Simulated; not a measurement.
Two states of CuF₂

```xyz
12
Lattice="4.6190 0.0000 0.0000 0.0000 9.1374 0.0000 -0.3881 0.0000 3.3184" Properties=species:S:1:pos:R:3 pbc="T T T"
Cu    0.0000    0.0000    0.0000
Cu    0.0000    4.5687    0.0000
Cu    2.1155    2.2844    1.6592
Cu    2.1155    6.8531    1.6592
F     1.3686    1.3706    0.1460
F     1.3686    5.9393    0.1460
F     0.7468    3.6550    1.5132
F     0.7468    8.2237    1.5132
F     2.8623    3.1981    3.1724
F     2.8623    7.7668    3.1724
F     3.4841    0.9137    1.8052
F     3.4841    5.4824    1.8052
```

Level: r2SCAN; 500 eV; 4×2×5 Γ-centred mesh; fermi-dirac occupations (width 0.1 eV); the program, fixed geometry.

State A: Cu1 up, Cu2 down, Cu3 up, Cu4 down (collinear spin). State B: Cu1 down, Cu2 down, Cu3 up, Cu4 up (collinear spin).

Problem. Compare the two self-consistent states.

Solution. State B is lower by 2.5 meV an atom at zero smearing.

```
state  free energy (meV/atom)  largest moment in a small sphere (μB)  net moment (μB/cell)  gap on mesh (eV)  pressure (GPa)  largest force (eV/Å)
    A                     2.5                                   0.76                  0.00              1.12            -2.6                  0.24
    B                     0.0                                   0.75                  0.00              1.13            -2.7                  0.25
```

Origin: a database entry at a rescaled volume. Caveats: an odd or shifted mesh can miss the band edges, so this level's true gap may be smaller.

Cost: of two timed runs behind this (inputs of 12 atoms), the shorter took 75 s of wall time and the longer 1.7 min, on 2 threads (processor not recorded). The program was a development build.
